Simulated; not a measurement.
# Band structure of EuN

```xyz
2
Lattice="0.0000 2.5070 2.5070 2.5070 0.0000 2.5070 2.5070 2.5070 0.0000" Properties=species:S:1:pos:R:3 pbc="T T T"
Eu    0.0000    0.0000    0.0000
N     2.5070    2.5070    2.5070
```

Atoms are numbered in the order listed.

The cell is COD entry 9008631, as deposited and not checked against the literature; nothing was relaxed.

Semilocal functionals without a Hubbard term describe localised f shells poorly; where the shell is localised, the real material differs.

Other magnetic orders may lie lower; this is the state that the run reached.

Spin–orbit coupling is left out, though it moves levels of the heavy atoms by tenths of an eV or more.

All numbers below come from an electronic-structure code, DFT, PBE, all-electron LAPW, scalar-relativistic.

Settings: a Γ-centred 11×11×11 k mesh, Fermi–Dirac smearing of 0.03 eV, basis error target 0.5 meV/atom, spin-polarised from start moments Eu1 7 μB, ending with a cell moment of 6.00 μB.

Points in fractions of the reciprocal vectors of this cell: Γ (0, 0, 0), X (0.5, 0, 0.5), U (0.625, 0.25, 0.625), K (0.375, 0.375, 0.75), L (0.5, 0.5, 0.5), W (0.5, 0.25, 0.75). The path joins them by straight lines in the order Γ–X–U–K–Γ–L–W–X; legs that retrace an earlier one aren't tabulated. Energies are in eV from the Fermi level.

Question: Is there a gap?

Answer: none: bands cross the Fermi level, a metal.

Question: List the levels between -20 and 3.5 eV at the symmetry points.

Answer: 
Γ spin-up: -18.62 (×3), -12.39, -1.29 (×3), -0.58, -0.28 (×3), 1.43 (×3), 3.28 (×3)
Γ spin-down: -16.52 (×3), -12.77, -0.55 (×3)
X spin-up: -19.66, -19.03 (×2), -12.11, -1.10 (×2), -0.64, -0.47, -0.37 (×2), -0.36, -0.29, 0.23, 1.00 (×2)
X spin-down: -17.78, -17.01 (×2), -12.62, -0.63, -0.45 (×2), 0.98
U spin-up: -19.49, -19.39, -18.92, -11.59, -1.90, -1.35, -0.88, -0.47, -0.37, -0.36, -0.34, -0.33, -0.27, 0.17, 2.80
U spin-down: -17.57, -17.56, -16.87, -11.93, -1.78, -1.25, -0.82, 2.63
K spin-up: -19.49, -19.39, -18.92, -11.59, -1.90, -1.35, -0.88, -0.47, -0.37, -0.36, -0.34, -0.33, -0.27, 0.17, 2.80
K spin-down: -17.57, -17.56, -16.87, -11.93, -1.78, -1.25, -0.82, 2.63
L spin-up: -18.73 (×2), -10.59, -3.64, -1.97 (×2), -0.49 (×2), -0.47, -0.29 (×2), -0.28, -0.25
L spin-down: -18.40, -16.63 (×2), -10.73, -3.56, -2.17 (×2)
W spin-up: -19.35 (×2), -19.15, -11.54, -2.09, -1.02 (×2), -0.42 (×2), -0.31 (×2), -0.29, -0.28, -0.06
W spin-down: -17.41 (×2), -17.28, -11.85, -2.12, -0.86 (×2), 3.42 (×2)

The run behind this (2 atoms in its input) took 74 s of wall time on one thread of Arm Neoverse V2, with a peak memory of 0.56 GiB. The command was `dft run input.yaml --threads 1 --pin off --max-ram 3072MiB --backend cpu --events-out ev --progress --plain --runs-dir out`. The host was shared, so the time is rough. The program was a development build.
